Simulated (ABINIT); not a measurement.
# Si (P6_3/mmc) in ABINIT: single point with LDA

Aim: the single point of Si with LDA.

Program: ABINIT 10.8.3 (patched build). These are calculated values, not measurements. Logs are shortened: lines on timing, memory, paths and dates and some standing lists are left out, and cuts for length are marked. The log counts tension as positive stress, the text compression.

## Step 1: The crystal as given

It takes space group P6_3/mmc (No. 194, hexagonal). The conventional cell has a = 3.831 Å, b = 3.831 Å, c = 6.333 Å, α = 90.00°, β = 90.00°, γ = 120.00°. Si (site symmetry 3m) has 4 Si at 2.35 to 2.37 Å as nearest neighbours.

This isn't the form of Si at room conditions, which is diamond.

## Step 2: Single point, LDA

Input file run.abi:

```
pp_dirpath "./"
pseudos "Si.upf"

acell 7.2401406968 7.240140697 11.9669212312
rprim
     1.0000000000     0.0000000000     0.0000000000
    -0.5000000000     0.8660254038     0.0000000000
     0.0000000000     0.0000000000     1.0000000000
ntypat 1
znucl 14
natom 4
typat 1 1 1 1
xcart
     1.9156587304     1.1060060835     5.9336066543
    -0.0000000002     2.2120121673     2.7672956542
     1.9156587304     1.1060060835     3.5653263460
    -0.0000000002     2.2120121673     0.3990153459 Angstrom

ecut 14.0

kptopt 1
ngkpt 6 6 3
nshiftk 1
shiftk 0.0 0.0 0.0

ixc 7

nband 12
occopt 3
tsmear 0.05 eV

nstep 100
tolvrs 1.0e-10

iomode 3
prtwf 0
prteig 0
prtebands 0
enunit 1
prtden 1
prtvha 1
prtvclmb 1
prtpot 1
prtelf 1
```

Potentials or basis: PseudoDojo NC SR LDA v0.4.1 standard.

Launch:

```console
> abinit run.abi > log 2>&1
```

run.abo:

```text
.Version 10.8.3 of ABINIT
 Symmetries : space group P6_3/m m c (#194); Bravais hP (primitive hexag.)
================================================================================
 Values of the parameters that define the memory need of the present run
     intxc =       0    ionmov =       0      iscf =       7    lmnmax =       6
     lnmax =       6     mgfft =      45  mpssoang =       3    mqgrid =    3001
     natom =       4  nloc_mem =       1    nspden =       1   nspinor =       1
    nsppol =       1      nsym =      24    n1xccc =    2501    ntypat =       1
    occopt =       3   xclevel =       1
       mpw =        1386          nfft =       32805          nkpt =          14
================================================================================
================================================================================

--------------------------------------------------------------------------------
------------- Echo of variables that govern the present computation ------------
--------------------------------------------------------------------------------
 -outvars: echo values of preprocessed input variables --------
            acell      7.2401406968E+00  7.2401406970E+00  1.1966921231E+01 Bohr
              amu      2.80855000E+01
             ecut      1.40000000E+01 Hartree
           enunit           1
              ixc           7
         kptrlatt        6    0    0      0    6    0      0    0    3
          kptrlen      3.59007637E+01
            natom           4
            nband          12
            ngfft          27      27      45
             nkpt          14
            nstep         100
             nsym          24
           ntypat           1
           occopt           3
        prtebands           0
           prteig           0
           prtelf           1
           prtpot           1
         prtvclmb           1
           prtvha           1
            prtwf           0
            rprim      1.0000000000E+00  0.0000000000E+00  0.0000000000E+00
                      -5.0000000000E-01  8.6602540380E-01  0.0000000000E+00
                       0.0000000000E+00  0.0000000000E+00  1.0000000000E+00
          spgroup         194
           tolvrs      1.00000000E-10
           tsmear      1.83746611E-03 Hartree
            typat      1  1  1  1
           xangst      1.9156587296E+00  1.1060060840E+00  5.9336066532E+00
                       6.2150119232E-10  2.2120121668E+00  2.7672956553E+00
                       1.9156587296E+00  1.1060060840E+00  3.5653263449E+00
                       6.2150119232E-10  2.2120121668E+00  3.9901534697E-01
            xcart      3.6200703496E+00  2.0900485923E+00  1.1212891513E+01
                       1.1744670404E-09  4.1800971825E+00  5.2294308979E+00
                       3.6200703496E+00  2.0900485923E+00  6.7374903414E+00
                       1.1744670404E-09  4.1800971825E+00  7.5402972580E-01
             xred      6.6666666700E-01  3.3333333366E-01  9.3699050047E-01
                       3.3333333367E-01  6.6666666699E-01  4.3699050047E-01
                       6.6666666700E-01  3.3333333366E-01  5.6300950021E-01
                       3.3333333367E-01  6.6666666699E-01  6.3009500208E-02
            znucl       14.00000

================================================================================

 chkinp: Checking input parameters for consistency.

================================================================================
== DATASET  1 ==================================================================

--- !DatasetInfo
iteration_state: {dtset: 1, }
dimensions: {natom: 4, nkpt: 14, mband: 12, nsppol: 1, nspinor: 1, nspden: 1, mpw: 1386, }
cutoff_energies: {ecut:  14.0, pawecutdg:  -1.0, }
electrons: {nelect:   1.60000000E+01, charge:   0.00000000E+00, occopt:   3.00000000E+00, tsmear:   1.83746611E-03, }
meta: {optdriver: 0, ionmov: 0, optcell: 0, iscf: 7, paral_kgb: 0, }
...

 Exchange-correlation functional for the present dataset will be:
  LDA: Perdew-Wang 92 LSD fit to Ceperley-Alder data - ixc=7
  J.P.Perdew and Y.Wang, PRB 45, 13244 (1992)

 Real(R)+Recip(G) space primitive vectors, cartesian coordinates (Bohr,Bohr^-1):
 R(1)=  7.2401407  0.0000000  0.0000000  G(1)=  0.1381189  0.0797430  0.0000000
 R(2)= -3.6200703  6.2701458  0.0000000  G(2)=  0.0000000  0.1594859  0.0000000
 R(3)=  0.0000000  0.0000000 11.9669212  G(3)=  0.0000000  0.0000000  0.0835637
 Unit cell volume ucvol=  5.4325918E+02 bohr^3
 Angles (23,13,12)=  9.00000000E+01  9.00000000E+01  1.20000000E+02 degrees

 getcut: wavevector=  0.0000  0.0000  0.0000  ngfft=  27  27  45
         ecut(hartree)=     14.000   => boxcut(ratio)=   2.13415

--- Pseudopotential description ------------------------------------------------
- pspini: atom type   1  psp file is ./Si.upf
12 -1012 2 -1 1510                            pspcod,pspxc,lmax,lloc,mmax
     nproj     2     2     2

   4.26882533E+02                                ecore*ucvol(ha*bohr**3)
--------------------------------------------------------------------------------

================================================================================

--- !BeginCycle
iteration_state: {dtset: 1, }
solver: {iscf: 7, nstep: 100, nline: 4, wfoptalg: 0, }
tolerances: {tolvrs: 1.00E-10, }
...

     iter   Etot(hartree)      deltaE(h)  residm     vres2
 ETOT  1  -17.036556928960    -1.704E+01 1.214E-02 1.403E+01
 ETOT  2  -17.046947881253    -1.039E-02 5.547E-03 5.338E-01
 ETOT  3  -17.047094967611    -1.471E-04 6.555E-04 1.471E-02
 ETOT  4  -17.047097150952    -2.183E-06 4.487E-04 1.463E-04
 ETOT  5  -17.047097173812    -2.286E-08 1.476E-04 1.937E-06
 ETOT  6  -17.047097174250    -4.387E-10 1.958E-04 2.004E-08
 ETOT  7  -17.047097174258    -7.720E-12 1.106E-04 4.171E-10
 ETOT  8  -17.047097174258    -2.132E-14 9.031E-05 1.673E-11

 At SCF step    8       vres2   =  1.67E-11 < tolvrs=  1.00E-10 =>converged.

 Compute ELF
--------------------------------------------------------------------------------

 Compute kinetic energy density

 Compute gradient of the electron density
 Electron Localization Function (ELF) [min:0;max:1]
)     Maximum=    9.5153E-01  at reduced coord.    0.5185    0.5185    0.0000
)     Minimum=    8.1421E-07  at reduced coord.    0.3333    0.6667    0.0667
   Integrated=    2.3263E+02

--------------------------------------------------------------------------------
 End of ELF section

 Cartesian components of stress tensor (hartree/bohr^3)
  sigma(1 1)=  8.05282963E-05  sigma(3 2)=  0.00000000E+00
  sigma(2 2)=  8.05282961E-05  sigma(3 1)=  0.00000000E+00
  sigma(3 3)=  8.16378300E-05  sigma(2 1)=  2.43524530E-14

--- !ResultsGS
iteration_state: {dtset: 1, }
comment   : Summary of ground state results
lattice_vectors:
- [  7.2401407,   0.0000000,   0.0000000, ]
- [ -3.6200703,   6.2701458,   0.0000000, ]
- [  0.0000000,   0.0000000,  11.9669212, ]
lattice_lengths: [   7.24014,    7.24014,   11.96692, ]
lattice_angles: [ 90.000,  90.000, 120.000, ] # degrees, (23, 13, 12)
lattice_volume:   5.4325918E+02
convergence: {deltae: -2.132E-14, res2:  1.673E-11, residm:  9.031E-05, diffor: null, }
etotal    :  -1.70470972E+01
entropy   :   0.00000000E+00
fermie    :   1.85739678E-01
cartesian_stress_tensor: # hartree/bohr^3
- [  8.05282963E-05,   2.43524530E-14,   0.00000000E+00, ]
- [  2.43524530E-14,   8.05282961E-05,   0.00000000E+00, ]
- [  0.00000000E+00,   0.00000000E+00,   8.16378300E-05, ]
pressure_GPa:  -2.3801E+00
xred      :
- [  6.6667E-01,   3.3333E-01,   9.3699E-01, Si]
- [  3.3333E-01,   6.6667E-01,   4.3699E-01, Si]
- [  6.6667E-01,   3.3333E-01,   5.6301E-01, Si]
- [  3.3333E-01,   6.6667E-01,   6.3010E-02, Si]
cartesian_forces: # hartree/bohr
- [ -2.60333567E-28,  -6.44158522E-29,   3.96407829E-04, ]
- [ -2.60333567E-28,   1.07359754E-28,   3.96407829E-04, ]
- [  3.34714587E-28,  -2.36191458E-28,  -3.96407829E-04, ]
- [  1.85952548E-28,   1.93247557E-28,  -3.96407829E-04, ]
force_length_stats: {min:   3.96407829E-04, max:   3.96407829E-04, mean:   3.96407829E-04, }
...

 Integrated electronic density in atomic spheres:
 ------------------------------------------------
 Atom  Sphere_radius  Integrated_density
    1        2.00000          1.79326611
    2        2.00000          1.78027728
    3        2.00000          1.78027728
    4        2.00000          1.79326611
================================================================================

 ----iterations are completed or convergence reached----

 Mean square residual over all n,k,spin=   11.983E-07; max=  90.315E-06
 reduced coordinates (array xred) for    4 atoms
       0.666666667001      0.333333333659      0.936990500467
       0.333333333668      0.666666666993      0.436990500467
       0.666666667001      0.333333333659      0.563009500208
       0.333333333668      0.666666666993      0.063009500208
 rms dE/dt=  2.7388E-03; max dE/dt=  4.7438E-03; dE/dt below (all hartree)
    1       0.000000000000      0.000000000000     -0.004743781263
    2       0.000000000000     -0.000000000000     -0.004743781263
    3      -0.000000000000      0.000000000000      0.004743781263
    4      -0.000000000000      0.000000000000      0.004743781263

 cartesian coordinates (angstrom) at end:
    1      1.91565872957850     1.10600608396049     5.93360665323155
    2      0.00000000062150     2.21201216683951     2.76729565526845
    3      1.91565872957850     1.10600608396049     3.56532634493155
    4      0.00000000062150     2.21201216683951     0.39901534696845

 cartesian forces (hartree/bohr) at end:
    1     -0.00000000000000    -0.00000000000000     0.00039640782886
    2     -0.00000000000000     0.00000000000000     0.00039640782886
    3      0.00000000000000    -0.00000000000000    -0.00039640782886
    4      0.00000000000000     0.00000000000000    -0.00039640782886
 frms,max,avg= 2.2886617E-04 3.9640783E-04   0.000E+00  0.000E+00  0.000E+00 h/b

 cartesian forces (eV/Angstrom) at end:
    1     -0.00000000000000    -0.00000000000000     0.02038411013750
    2     -0.00000000000000     0.00000000000000     0.02038411013750
    3      0.00000000000000    -0.00000000000000    -0.02038411013750
    4      0.00000000000000     0.00000000000000    -0.02038411013750
 frms,max,avg= 1.1768771E-02 2.0384110E-02   0.000E+00  0.000E+00  0.000E+00 e/A
 length scales=  7.240140696800  7.240140697000 11.966921231200 bohr
              =  3.831317457879  3.831317457985  6.332621995926 angstroms
 Fermi (or HOMO) energy (eV) =   5.05423   Average Vxc (eV)=  -9.42106
 Eigenvalues (   eV  ) for nkpt=  14  k points:
 kpt#   1, nband= 12, wtk=  0.00926, kpt=  0.0000  0.0000  0.0000 (reduced coord)
  -7.29033   -5.00417   -2.33470    3.39031    3.39031    4.55306    4.90379    4.90379
   5.82411    6.87644    6.87644    7.18425
 prteigrs : prtvol=0 or 1, do not print more k-points.

--- !EnergyTerms
iteration_state     : {dtset: 1, }
comment             : Components of total free energy in Hartree
kinetic             :  6.14903522968495E+00
hartree             :  1.12368369233333E+00
xc                  : -6.19301229753247E+00
Ewald energy        : -1.67450768353766E+01
psp_core            :  7.85780612121421E-01
local_psp           : -4.78539482876344E+00
non_local_psp       :  2.61791491135550E+00
internal            : -1.70470695161773E+01
'-kT*entropy'       : -2.76580806747315E-05
total_energy        : -1.70470971742580E+01
total_energy_eV     : -4.63875145581505E+02
band_energy         : -2.38192891328877E-01
...

 Cartesian components of stress tensor (hartree/bohr^3)
  sigma(1 1)=  8.05282963E-05  sigma(3 2)=  0.00000000E+00
  sigma(2 2)=  8.05282961E-05  sigma(3 1)=  0.00000000E+00
  sigma(3 3)=  8.16378300E-05  sigma(2 1)=  2.43524530E-14

-Cartesian components of stress tensor (GPa)         [Pressure= -2.3801E+00 GPa]
- sigma(1 1)=  2.36922427E+00  sigma(3 2)=  0.00000000E+00
- sigma(2 2)=  2.36922427E+00  sigma(3 1)=  0.00000000E+00
- sigma(3 3)=  2.40186788E+00  sigma(2 1)=  7.16473904E-10

== END DATASET(S) ==============================================================
================================================================================

 -outvars: echo values of variables after computation  --------
            acell      7.2401406968E+00  7.2401406970E+00  1.1966921231E+01 Bohr
           etotal     -1.7047097174E+01
            fcart     -2.6033356742E-28 -6.4415852242E-29  3.9640782886E-04
                      -2.6033356742E-28  1.0735975373E-28  3.9640782886E-04
                       3.3471458668E-28 -2.3619145820E-28 -3.9640782886E-04
                       1.8595254816E-28  1.9324755672E-28 -3.9640782886E-04
            rprim      1.0000000000E+00  0.0000000000E+00  0.0000000000E+00
                      -5.0000000000E-01  8.6602540380E-01  0.0000000000E+00
                       0.0000000000E+00  0.0000000000E+00  1.0000000000E+00
           strten      8.0528296273E-05  8.0528296133E-05  8.1637829951E-05
                       0.0000000000E+00  0.0000000000E+00  2.4352453030E-14
           xangst      1.9156587296E+00  1.1060060840E+00  5.9336066532E+00
                       6.2150119232E-10  2.2120121668E+00  2.7672956553E+00
                       1.9156587296E+00  1.1060060840E+00  3.5653263449E+00
                       6.2150119232E-10  2.2120121668E+00  3.9901534697E-01
             xred      6.6666666700E-01  3.3333333366E-01  9.3699050047E-01
                       3.3333333367E-01  6.6666666699E-01  4.3699050047E-01
                       6.6666666700E-01  3.3333333366E-01  5.6300950021E-01
                       3.3333333367E-01  6.6666666699E-01  6.3009500208E-02
 Calculation completed.
```

Wall time 6.6 s (1 thread of Arm Neoverse V1, shared host); peak memory 0.06 GiB.

What came out:

```yaml
Free_energy: -463.8751 eV
Pressure: -2.4 GPa
Largest_force: 0.020 eV/Å
Band_gap_on_the_k_mesh: 0.32 eV, indirect (least direct gap 0.92 eV)
Valence_electrons_inside_the_program's_atomic_spheres: Si 1.79, 1.78 (radii [1.0584] Å)
```

Forces on the atoms (eV/Å):
```
Si   0.000  0.000  0.020
Si   0.000  0.000  0.020
Si   0.000  0.000 -0.020
Si   0.000  0.000 -0.020
```

Caveat: an odd mesh through Γ misses points on the zone boundary, where band edges often lie.
